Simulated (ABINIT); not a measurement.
# AlAs (F-43m) in ABINIT: settings compared, part 2 of 2

ABINIT 10.8.3 (patched build). Earlier steps stand in the parts before.

## (4) Band structure, SCAN

run.abi reads:

```
# Datasets: ground state, then fixed potential
ndtset 2

# Pseudopotentials
pp_dirpath "./"
pseudos "As.GGA_PBE-JTH.xml, Al.GGA_PBE-JTH.xml"

# Structure
acell 3*1.0 Angstrom
rprim
     0.0000000000     2.8304000000     2.8304000000
     2.8304000000     0.0000000000     2.8304000000
     2.8304000000     2.8304000000     0.0000000000
ntypat 2
znucl 33 13
natom 2
typat 1 2
xred
     0.7500000000     0.7500000000     0.7500000000
     0.0000000000     0.0000000000     0.0000000000

# Plane-wave basis
ecut 18.0
pawecutdg 36.0

# Exchange and correlation
ixc -263267
usekden 1
pawxcdev 0

# Bands and occupations
occopt 3
tsmear 0.00183747

# SCF cycle
nstep 100

# Output
iomode 3
prtwf 0
prteig 0
prtebands 0
enunit 1
prtden1 1
prtkden1 1

# Dataset 1
kptopt1 1
ngkpt1 8 8 8
nshiftk1 1
shiftk1 0.0 0.0 0.0
nband1 13
tolvrs1 1.0e-7

# Dataset 2: bands along G-X-W-K-G-L-U-W-L-K
iscf2 -2
getden2 1
getkden2 1
nband2 19
nbdbuf2 4
tolwfr2 1.0e-11
kptopt2 -9
ndivsm2 6
prteig2 1
prtvol2 -3
kptbounds2
     0.0000000000     0.0000000000     0.0000000000
     0.5000000000     0.0000000000     0.5000000000
     0.5000000000     0.2500000000     0.7500000000
     0.3750000000     0.3750000000     0.7500000000
     0.0000000000     0.0000000000     0.0000000000
     0.5000000000     0.5000000000     0.5000000000
     0.6250000000     0.2500000000     0.6250000000
     0.5000000000     0.2500000000     0.7500000000
     0.5000000000     0.5000000000     0.5000000000
     0.3750000000     0.3750000000     0.7500000000
```

Launch:

```sh
$ abinit run.abi > log 2>&1
```

Results (log left out):

* Free energy: -2918.6370 eV
* Pressure: 0.4 GPa
* Band gap on the k mesh: 1.75 eV, indirect (least direct gap 2.58 eV)
* Band gap along the path: 1.75 eV, indirect (least direct gap 2.58 eV)
* Valence electrons inside the program's atomic spheres: As 12.79; Al 0.73

Levels at the corners of the path, in eV from the valence-band top:
```csv
point,band 6,band 7,band 8,band 9,band 10,band 11,band 12,band 13
Γ,-12.34,0.00,0.00,0.00,2.58,4.66,4.66,4.66
X,-10.28,-5.58,-2.26,-2.26,1.75,2.66,11.13,11.13
W,-10.25,-5.23,-3.27,-2.90,4.71,6.20,6.22,6.47
K,-10.31,-5.31,-3.51,-1.87,2.59,5.41,8.79,9.00
Γ,-12.34,0.00,0.00,0.00,2.58,4.66,4.66,4.66
L,-10.86,-5.73,-0.86,-0.86,2.57,5.08,5.08,8.35
U,-10.31,-5.31,-3.51,-1.87,2.59,5.41,8.79,9.00
W,-10.25,-5.23,-3.27,-2.90,4.71,6.20,6.22,6.47
L,-10.86,-5.73,-0.86,-0.86,2.57,5.08,5.08,8.35
K,-10.31,-5.31,-3.51,-1.87,2.59,5.41,8.79,9.00
```

Caveat: totals of a meta-GGA on PAW files have another zero than those of a GGA; the PAW data sets were made with another functional, which shifts forces and pressure a little. SCAN opens gaps a little over a GGA but as a rule still falls short of measured ones.

## (5) Band structure, revPBE

run.abi, as its differences from that of step 4:

```diff
@@ -24,7 +24,6 @@
 pawecutdg 36.0
+pawxcdev 0
 
 # Exchange and correlation
-ixc -263267
-usekden 1
-pawxcdev 0
+ixc 14
 
@@ -44,3 +43,2 @@
 prtden1 1
-prtkden1 1
 
@@ -52,3 +50,3 @@
 nband1 13
-tolvrs1 1.0e-7
+tolvrs1 1.0e-9
 
@@ -57,3 +55,2 @@
 getden2 1
-getkden2 1
 nband2 19
```

Potentials or basis: JTH PAW PBE v2.0.

Launch:

```sh
$ abinit run.abi > log 2>&1
```

run.abo:

```text
.Version 10.8.3 of ABINIT
 DATASET    1 : space group F-4 3 m (#216); Bravais cF (face-center cubic)
================================================================================
 Values of the parameters that define the memory need for DATASET  1.
     intxc =       0    ionmov =       0      iscf =      17    lmnmax =      18
     lnmax =       6     mgfft =      30  mpssoang =       3    mqgrid =    3001
     natom =       2  nloc_mem =       2    nspden =       1   nspinor =       1
    nsppol =       1      nsym =      24    n1xccc =       1    ntypat =       2
    occopt =       3   xclevel =       2
       mpw =        1135          nfft =       27000          nkpt =          29
 PAW method is used; the additional fine FFT grid is defined by:
   mgfftf=        45    nfftf =     91125
================================================================================
================================================================================

 DATASET    2 : space group F-4 3 m (#216); Bravais cF (face-center cubic)
[... 1595 lines left out ...]
   2.89577    6.98154    9.70761   12.88319   13.06183   13.49299   14.46661   19.44001
  20.18595   20.52102   21.08627

== END DATASET(S) ==============================================================
================================================================================

 -outvars: echo values of variables after computation  --------
            acell      1.8897261259E+00  1.8897261259E+00  1.8897261259E+00 Bohr
           etotal1    -1.1593588689E+02
            fcart1     2.7290577763E-48 -9.8324668676E-32 -2.7290577763E-48
                      -2.7290577763E-48  9.8324668676E-32  2.7290577763E-48
            rprim      0.0000000000E+00  2.8304000000E+00  2.8304000000E+00
                       2.8304000000E+00  0.0000000000E+00  2.8304000000E+00
                       2.8304000000E+00  2.8304000000E+00  0.0000000000E+00
           strten1    -1.2541163819E-04 -1.2541163819E-04 -1.2541163819E-04
                       0.0000000000E+00  0.0000000000E+00  0.0000000000E+00
           xangst      4.2456000000E+00  4.2456000000E+00  4.2456000000E+00
                       0.0000000000E+00  0.0000000000E+00  0.0000000000E+00
             xred      7.5000000000E-01  7.5000000000E-01  7.5000000000E-01
                       0.0000000000E+00  0.0000000000E+00  0.0000000000E+00
 Calculation completed.
```

What came out:

```
Free energy                                           : -3154.7762 eV
Pressure                                              : 3.7 GPa
Band gap on the k mesh                                : 1.49 eV, indirect (least direct gap 2.14 eV)
Band gap along the path                               : 1.49 eV, indirect (least direct gap 2.14 eV)
Valence electrons inside the program's atomic spheres : As 12.77; Al 0.74
```

Levels at the corners of the path, in eV from the valence-band top:
```tsv
point	band 7	band 8	band 9	band 10	band 11	band 12
Γ	0.00	0.00	0.00	2.14	4.32	4.32
X	-5.39	-2.16	-2.16	1.49	2.36	10.36
W	-5.05	-3.15	-2.80	4.37	5.68	5.75
K	-5.14	-3.39	-1.79	2.29	5.02	8.20
Γ	0.00	0.00	0.00	2.14	4.32	4.32
L	-5.54	-0.82	-0.82	2.21	4.71	4.71
U	-5.14	-3.39	-1.79	2.29	5.02	8.20
W	-5.05	-3.15	-2.80	4.37	5.68	5.75
L	-5.54	-0.82	-0.82	2.21	4.71	4.71
K	-5.14	-3.39	-1.79	2.29	5.02	8.20
```

Caveat: the PAW data sets were made with another functional, which shifts forces and pressure a little.

## (6) The runs side by side

| level | gap on the mesh (eV) | pressure (GPa) |
| --- | --- | --- |
| AM05 | 1.39 | 0.9 |
| r2SCAN | 1.80 | 0.5 |
| SCAN | 1.75 | 0.4 |
| revPBE | 1.49 | 3.7 |

Alike in all rows: task band structure; potentials or basis JTH PAW PBE v2.0; no spin polarisation; cell as given; k mesh 8 × 8 × 8; cutoff (eV) 490; smearing fermi-dirac 0.05 eV.

On the cell as given the gap runs from 1.39 eV (AM05) to 1.80 eV (r2SCAN). The pressure there spans 0.4 GPa (SCAN) to 3.7 GPa (revPBE); a positive pressure means that this level wants a larger cell, a negative one a smaller.

Caveats: the PAW data sets were made with another functional, which shifts forces and pressure a little; totals of a meta-GGA on PAW files have another zero than those of a GGA (some runs).

Absolute energies hang on the potentials; compare differences alone.
